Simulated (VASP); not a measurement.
# BeH2O2 (Behoite) (P2_12_12_1) in VASP: electric field gradients with PBE

Aim: the electric field gradients of BeH2O2 (Behoite) with PBE.

Program: VASP 6.6.1. These are calculated values, not measurements. Logs are shortened: lines on timing, memory, paths and dates and some standing lists are left out, and cuts for length are marked.

## (1) The structure

Symmetry: P2_12_12_1, No. 19, orthorhombic system. The conventional cell has a = 4.533 Å, b = 4.625 Å, c = 7.038 Å, α = 90.00°, β = 90.00°, γ = 90.00°. Be (site symmetry 1) has 4 O at 1.62 to 1.65 Å as nearest neighbours. H (site symmetry 1) is surrounded by 1 O at 0.96 Å. Around H (site symmetry 1) lie 1 O at 0.95 Å. O (site symmetry 1) is surrounded by 1 H at 0.96 Å. O (site symmetry 1) has 1 H at 0.95 Å as nearest neighbours.

## (2) Electric field gradients, PBE

Contents of INCAR:

```
ALGO     = Fast           # electronic algorithm
EDIFF    = 1E-8           # SCF threshold, eV
ENCUT    = 520            # plane-wave cutoff, eV
GGA      = PE             # functional
ISIF     = 2              # what is computed and relaxed
ISMEAR   = -1             # smearing method
LASPH    = T              # aspherical terms in the spheres
LCHARG   = F              # write CHGCAR
LEFG     = T            
LREAL    = Auto         
LWAVE    = F              # write WAVECAR
NBANDS   = 48             # bands
NELM     = 80             # most SCF steps
PREC     = Accurate       # precision mode
SIGMA    = 0.02           # smearing width, eV
```

Contents of KPOINTS:

```
k-points
0
Gamma
  5 5 3
```

Contents of POSCAR:

```
BeH2O2
1.0
    4.5328000000      0.0000000000      0.0000000000
    0.0000000000      4.6252000000      0.0000000000
    0.0000000000      0.0000000000      7.0379000000
Be H O
4 8 8
Direct
    0.0304000000      0.7073000000      0.6259000000
    0.4696000000      0.2927000000      0.1259000000
    0.5304000000      0.7927000000      0.3741000000
    0.9696000000      0.2073000000      0.8741000000
    0.2686000000      0.0958000000      0.5577000000
    0.2314000000      0.9042000000      0.0577000000
    0.7686000000      0.4042000000      0.4423000000
    0.7314000000      0.5958000000      0.9423000000
    0.3531000000      0.4372000000      0.7790000000
    0.1469000000      0.5628000000      0.2790000000
    0.8531000000      0.0628000000      0.2210000000
    0.6469000000      0.9372000000      0.7210000000
    0.1915000000      0.1059000000      0.0426000000
    0.3085000000      0.8941000000      0.5426000000
    0.6915000000      0.3941000000      0.9574000000
    0.8085000000      0.6059000000      0.4574000000
    0.1571000000      0.4218000000      0.7316000000
    0.3429000000      0.5782000000      0.2316000000
    0.6571000000      0.0782000000      0.2684000000
    0.8429000000      0.9218000000      0.7684000000
```

Potentials or basis: VASP PAW PBE potentials, release 64 (Be, H, O).

The run is started by

```console
> cat potpaw_PBE.64/Be/POTCAR potpaw_PBE.64/H/POTCAR potpaw_PBE.64/O/POTCAR > POTCAR
> mpirun -np 1 vasp_std > vasp.out
```

OUTCAR:

```text
EDIFF = 1E-8
   ENCUT = 520
   GGA = PE
   ISIF = 2
   ISMEAR = -1
   LASPH = T
   LREAL = Auto
   NELM = 80
   PREC = Accurate

 ion  position               nearest neighbor table
   1  0.030  0.707  0.626-  17 1.62  16 1.62  14 1.64  20 1.65
   2  0.470  0.293  0.126-  18 1.62  15 1.62  13 1.64  19 1.65
   3  0.530  0.793  0.374-  19 1.62  14 1.62  16 1.64  18 1.65
   4  0.970  0.207  0.874-  20 1.62  13 1.62  15 1.64  17 1.65
   5  0.269  0.096  0.558-  14 0.96
   6  0.231  0.904  0.058-  13 0.96
   7  0.769  0.404  0.442-  16 0.96
   8  0.731  0.596  0.942-  15 0.96
   9  0.353  0.437  0.779-  17 0.95
  10  0.147  0.563  0.279-  18 0.95
  11  0.853  0.063  0.221-  19 0.95
  12  0.647  0.937  0.721-  20 0.95
  13  0.191  0.106  0.043-   6 0.96   4 1.62   2 1.64
  14  0.309  0.894  0.543-   5 0.96   3 1.62   1 1.64
  15  0.691  0.394  0.957-   8 0.96   2 1.62   4 1.64
  16  0.809  0.606  0.457-   7 0.96   1 1.62   3 1.64
  17  0.157  0.422  0.732-   9 0.95   1 1.62   4 1.65
  18  0.343  0.578  0.232-  10 0.95   2 1.62   3 1.65
  19  0.657  0.078  0.268-  11 0.95   3 1.62   2 1.65
  20  0.843  0.922  0.768-  12 0.95   4 1.62   1 1.65

  LATTYP: Found a simple orthorhombic cell.
 ALAT       =     4.5328000000
 B/A-ratio  =     1.0203847511
 C/A-ratio  =     1.5526606071

  Lattice vectors:

 A1 = (   4.5328000000,   0.0000000000,   0.0000000000)
 A2 = (   0.0000000000,   4.6252000000,   0.0000000000)
 A3 = (   0.0000000000,   0.0000000000,   7.0379000000)

Analysis of symmetry for initial positions (statically):
=====================================================================
 Subroutine PRICEL returns:
 Original cell was already a primitive cell.

 Routine SETGRP: Setting up the symmetry group for a
 simple orthorhombic supercell.

 Subroutine GETGRP returns: Found  4 space group operations
 (whereof  1 operations were pure point group operations)
 out of a pool of  8 trial point group operations.

The static configuration has the point symmetry C_1 .
 The point group associated with its full space group is D_2 .

Analysis of symmetry for dynamics (positions and initial velocities):
=====================================================================
 Subroutine PRICEL returns:
 Original cell was already a primitive cell.

 Routine SETGRP: Setting up the symmetry group for a
 simple orthorhombic supercell.

 Subroutine GETGRP returns: Found  4 space group operations
 (whereof  1 operations were pure point group operations)
 out of a pool of  8 trial point group operations.

The dynamic configuration has the point symmetry C_1 .
 The point group associated with its full space group is D_2 .

 Subroutine INISYM returns: Found  4 space group operations
 (whereof  1 operations are pure point group operations),
 and found     1 'primitive' translations

----------------------------------------------------------------------------------------

                                     Primitive cell

  volume of cell :     147.5503

  direct lattice vectors                    reciprocal lattice vectors
     4.532800000  0.000000000  0.000000000     0.220614190  0.000000000  0.000000000
     0.000000000  4.625200000  0.000000000     0.000000000  0.216206867  0.000000000
     0.000000000  0.000000000  7.037900000     0.000000000  0.000000000  0.142087839

  length of vectors
     4.532800000  4.625200000  7.037900000     0.220614190  0.216206867  0.142087839

  position of ions in fractional coordinates (direct lattice)
     0.030400000  0.707300000  0.625900000
     0.469600000  0.292700000  0.125900000
     0.530400000  0.792700000  0.374100000
     0.969600000  0.207300000  0.874100000
     0.268600000  0.095800000  0.557700000
     0.231400000  0.904200000  0.057700000
[... 12 lines left out ...]
     0.657100000  0.078200000  0.268400000
[... 93 lines left out ...]
   IBRION =     -1    ionic relax: 0-MD 1-quasi-New 2-CG
   NFREE  =      0    steps in history (QN), initial steepest desc. (CG)
   ISIF   =      2    stress and relaxation
   ISYM   =      2    0-nonsym 1-usesym 2-fastsym
   POTIM  = 0.5000    time-step for ionic-motion
   TEBEG  =    0.0;   TEEND  =   0.0 temperature during run
   PSTRESS=    0.0 pullay stress
   NELECT =      64.0000    total number of electrons
   NUPDOWN=      -1.0000    fix difference up-down
   EMIN   =  10.00;   EMAX   =-10.00  energy-range for DOS
   EFERMI =   0.00;   METHOD = LEGACY
   ISMEAR =    -1;   SIGMA  =   0.02  broadening in eV -4-tet -1-fermi 0-gaus
   EFERMI_NEDOS =   21; number of points for ismear=-14 and -15
   IALGO  =     68    algorithm
   IMIX   =      4    mixing-type and parameters
     AMIX     =   0.40;   BMIX     =  1.00
     AMIX_MAG =   1.60;   BMIX_MAG =  1.00
  volume/ion in A,a.u.               =       7.38        49.79
  Fermi-wavevector in a.u.,A,eV,Ry     =   1.239238  2.341820 20.894619  1.535711
  Thomas-Fermi vector in A             =   2.373730
   LORBIT       =      0    0 simple, 1 ext, 2 COOP (PROOUT), +10 PAW based schemes
   GGA     = PE    functional components
   LHFCALC =     F    Hartree Fock is set to
   AEXX    =    0.0000 exact exchange contribution
   IVDW    =     0    specifies the selected vdW correction
   LEPSILON=     F    determine dielectric tensor
   LRPA    =     F    only Hartree local field effects (RPA)
 non-spin polarized calculation
 RMM-DIIS sequential band-by-band and
  energy-cutoff  :      520.00
  volume of cell :      147.55
 maximum number of plane-waves:      3991
 NGX is ok and might be reduce to    36
   NGX = 17   NGY = 17   NGZ = 27

 number of electron      63.9999985 magnetization

 Free energy of the ion-electron system (eV)
  ---------------------------------------------------
  ext. energy  EPLUGINS =         0.00000000
  ---------------------------------------------------
  free energy    TOTEN  =      -116.07299803 eV

  energy without entropy =     -116.07299803  energy(sigma->0) =     -116.07299803

 E-fermi :   0.1895     XC(G=0):  -9.2278

 val. band max:       -0.3025669007   @ k =   0.0000   0.0000   0.0000
 cond. band min:       5.1892254855   @ k =   0.0000   0.0000   0.0000
 fundamental gap:      5.4917923863
 Fermi energy:         0.1894713442

 k-point     1 :       0.0000    0.0000    0.0000
  band No.  band energies     occupation
      1     -19.1327      2.00000
      2     -18.4177      2.00000
      3     -18.2838      2.00000
      4     -17.9195      2.00000
      5     -17.8894      2.00000
      6     -17.8602      2.00000
[... 835 lines left out ...]
     43      12.1521      0.00000
     44      12.4127      0.00000
 [bands above 44 left out]

------------------------ aborting loop because EDIFF is reached ----------------------------------------

  FORCE on cell =-STRESS in cart. coord.  units (eV):
  Direction    XX          YY          ZZ          XY          YZ          ZX
  --------------------------------------------------------------------------------------
  -------------------------------------------------------------------------------------
  Total        7.2645577      6.6639150      2.8568455      0.0000000      0.0000000      0.0000000
  in kB       78.8823051     72.3602177     31.0210982      0.0000000      0.0000000      0.0000000
  external PRESSURE =      60.7545403 kB  Pullay stress =       0.0000000 kB

 VOLUME and BASIS-vectors are now :
 -----------------------------------------------------------------------------
  energy-cutoff  :      520.00
  volume of cell :      147.55
      direct lattice vectors                 reciprocal lattice vectors
     4.532800000  0.000000000  0.000000000     0.220614190  0.000000000  0.000000000
     0.000000000  4.625200000  0.000000000     0.000000000  0.216206867  0.000000000
     0.000000000  0.000000000  7.037900000     0.000000000  0.000000000  0.142087839

 POSITION                                       TOTAL-FORCE (eV/Angst)
 -----------------------------------------------------------------------------------
      0.13780      3.27140      4.40502         0.080070      0.026374      0.046571
      2.12860      1.35380      0.88607        -0.080070     -0.026374      0.046571
      2.40420      3.66640      2.63288         0.080070     -0.026374     -0.046571
      4.39500      0.95880      6.15183        -0.080070      0.026374     -0.046571
      1.21751      0.44309      3.92504        -0.215199      1.148227      0.174229
      1.04889      4.18211      0.40609         0.215199     -1.148227      0.174229
[... 12 lines left out ...]
      2.97850      0.36169      1.88897        -1.211395      0.229072      0.542368
      3.82070      4.26351      5.40792         1.211395     -0.229072      0.542368
 -----------------------------------------------------------------------------------
    total drift:                                0.000000     -0.000000     -0.000000

  FREE ENERGIE OF THE ION-ELECTRON SYSTEM (eV)
  ---------------------------------------------------
  free  energy   TOTEN  =      -116.0729980322 eV

  energy  without entropy=     -116.0729980322  energy(sigma->0) =     -116.07299803

 Electric field gradients (V/A^2)
---------------------------------------------------------------------
 ion       V_xx      V_yy      V_zz      V_xy      V_xz      V_yz
---------------------------------------------------------------------
   1      -0.252    -0.576     0.828     0.079    -0.557     0.102
   2      -0.252    -0.576     0.828     0.079     0.557    -0.102
   3      -0.252    -0.576     0.828    -0.079     0.557     0.102
   4      -0.252    -0.576     0.828    -0.079    -0.557    -0.102
   5     -19.569    41.756   -22.187   -11.557    -2.072     6.058
   6     -19.569    41.756   -22.187   -11.557     2.072    -6.058
[... 12 lines left out ...]
  19      87.772   -44.218   -43.554   -15.236   -48.442   -20.807
  20      87.772   -44.218   -43.554   -15.236    48.442    20.807
---------------------------------------------------------------------

 Electric field gradients after diagonalization (V/A^2)
 (convention: |V_zz| > |V_xx| > |V_yy|)
----------------------------------------------------------------------
 ion       V_xx      V_yy      V_zz     asymmetry (V_yy - V_xx)/ V_zz
----------------------------------------------------------------------
   1      -0.654    -0.413     1.067       0.226
   2      -0.654    -0.413     1.067       0.226
   3      -0.654    -0.413     1.067       0.226
   4      -0.654    -0.413     1.067       0.226
   5     -23.331   -21.132    44.463       0.049
   6     -23.331   -21.132    44.463       0.049
[... 12 lines left out ...]
  19     -77.665   -26.482   104.147       0.491
  20     -77.665   -26.482   104.147       0.491
----------------------------------------------------------------------

           NMR quadrupolar parameters

 Cq : quadrupolar parameter    Cq=e*Q*V_zz/h
 eta: asymmetry parameters     (V_yy - V_xx)/ V_zz
 Q  : nuclear electric quadrupole moment in mb (millibarn)
----------------------------------------------------------------------
 ion       Cq(MHz)       eta       Q (mb)
----------------------------------------------------------------------
   1       0.003       0.226       1.000
   2       0.003       0.226       1.000
   3       0.003       0.226       1.000
   4       0.003       0.226       1.000
   5       0.108       0.049       1.000
   6       0.108       0.049       1.000
[... 12 lines left out ...]
  19       0.252       0.491       1.000
  20       0.252       0.491       1.000
----------------------------------------------------------------------
```

It took 5.2 min on 1 thread of Intel Xeon Platinum 8259CL at 2.50GHz (Skylake/Cascade Lake), shared host; peak memory 0.29 GiB.

What came out:

```
Free energy            : -116.0730 eV
Pressure               : 6.1 GPa
Largest force          : 1.485 eV/Å
Band gap on the k mesh : 5.49 eV, direct
```

Forces in eV/Å, atoms in the order of the input:
```
Be   0.080  0.026  0.047
Be  -0.080 -0.026  0.047
Be   0.080 -0.026 -0.047
Be  -0.080  0.026 -0.047
H   -0.215  1.148  0.174
H    0.215 -1.148  0.174
H   -0.215 -1.148 -0.174
H    0.215  1.148 -0.174
H    1.379  0.117  0.539
H   -1.379 -0.117  0.539
H    1.379 -0.117 -0.539
H   -1.379  0.117 -0.539
O   -0.189  0.963  0.030
O    0.189 -0.963  0.030
O   -0.189 -0.963 -0.030
O    0.189  0.963 -0.030
O   -1.211 -0.229 -0.542
O    1.211  0.229 -0.542
O   -1.211  0.229  0.542
O    1.211 -0.229  0.542
```

Electric field gradients, principal values (V/Å²):
| atom | Vxx | Vyy | Vzz |
| --- | --- | --- | --- |
| 1 Be | -0.413 | -0.654 | 1.067 |
| 2 Be | -0.413 | -0.654 | 1.067 |
| 3 Be | -0.413 | -0.654 | 1.067 |
| 4 Be | -0.413 | -0.654 | 1.067 |
| 5 H | -21.132 | -23.331 | 44.463 |
| 6 H | -21.132 | -23.331 | 44.463 |
| 7 H | -21.132 | -23.331 | 44.463 |
| 8 H | -21.132 | -23.331 | 44.463 |
| 9 H | -21.870 | -23.865 | 45.735 |
| 10 H | -21.870 | -23.865 | 45.735 |
| 11 H | -21.870 | -23.865 | 45.735 |
| 12 H | -21.870 | -23.865 | 45.735 |
| 13 O | -26.971 | -79.907 | 106.877 |
| 14 O | -26.971 | -79.907 | 106.877 |
| 15 O | -26.971 | -79.907 | 106.877 |
| 16 O | -26.971 | -79.907 | 106.877 |
| 17 O | -26.482 | -77.665 | 104.147 |
| 18 O | -26.482 | -77.665 | 104.147 |
| 19 O | -26.482 | -77.665 | 104.147 |
| 20 O | -26.482 | -77.665 | 104.147 |

Caveat: an odd mesh through Γ misses points on the zone boundary, where band edges often lie; forces of over 1 eV/Å show positions far from the minimum, so gaps and moduli don't describe the material at rest.
